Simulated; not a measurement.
# How much do the gradients of Tl4O3 depend on the method?

Cell: a computed structure from the Materials Project (it need not be an observed phase), taken as it stands.

Space group P2_1/m (No. 11); a = 7.7467, b = 3.5029, c = 11.0650 Å, β = 109.25°.

```
site  Wyckoff  site symmetry       x       y       z
 Tl1       2e              m  0.4284  0.7500  0.6082
 Tl3       2e              m  0.0777  0.2500  0.3721
 Tl5       2e              m  0.3037  0.2500  0.8460
 Tl7       2e              m  0.7689  0.2500  0.8651
  O9       2e              m  0.2317  0.2500  0.5999
 O11       2e              m  0.4767  0.2500  0.1783
 O13       2e              m  0.6371  0.2500  0.6089
```

One atom of each set is listed.

First run. Computed with an electronic-structure code: DFT, PBE, plane waves and PAW, scalar-relativistic, 420 eV cutoff, Γ-centred 4×9×3 k-points, Fermi–Dirac smearing 0.05 eV.

| site | V_zz (10²¹ V/m²) | η |
| --- | --- | --- |
| Tl1 | 11.80 | 0.64 |
| Tl3 | -28.4 | 0.24 |
| Tl5 | -17.42 | 0.64 |
| Tl7 | 17.88 | 0.95 |
| O9 | 2.13 | 0.75 |
| O11 | 2.89 | 0.21 |
| O13 | 2.01 | 0.49 |

Second run. The same atoms and settings, except that the functional is r2SCAN and the cutoff is 500 eV.

Q: Given the first result, estimate the second.

A: 

| site | V_zz | η | change of V_zz |
| --- | --- | --- | --- |
| Tl1 | 11.90 | 0.69 | +0.10 |
| Tl3 | -29.5 | 0.25 | -1.03 |
| Tl5 | -18.88 | 0.58 | -1.46 |
| Tl7 | -18.84 | 0.96 | – |
| O9 | 2.29 | 0.73 | +0.16 |
| O11 | 3.10 | 0.25 | +0.21 |
| O13 | 2.09 | 0.57 | +0.08 |

The largest change of V_zz along a kept axis is on Tl5, from -17.42 to -18.88. In per cent, |V_zz| changes by +1 to +8 on Tl, +4 to +8 on O (all sites that start above 0.5, bar those whose gradient vanishes or changes sign or whose main axis turns by over 40°). On Tl7 the largest principal value lies along another axis in the second run, so the two V_zz can't be compared directly.

For the first run: Spin–orbit coupling is left out, which by the program's warning shifts gradients at and beside Tl by some per cent, and by up to a factor of two.
For the second run: Spin–orbit coupling is left out, which by the program's warning shifts gradients at and beside Tl by some per cent, and by up to a factor of two.

Cost: of two timed runs behind this (inputs of 14 atoms), the shorter needed 70 s of wall time and the longer 2.8 min, on one thread of Arm Neoverse V1. Launch command: `dft run input.yaml --threads 1 --pin off --max-ram 2560MiB --backend cpu --events-out ev --progress --plain --runs-dir out`. The hosts were shared, and the program was a development build.
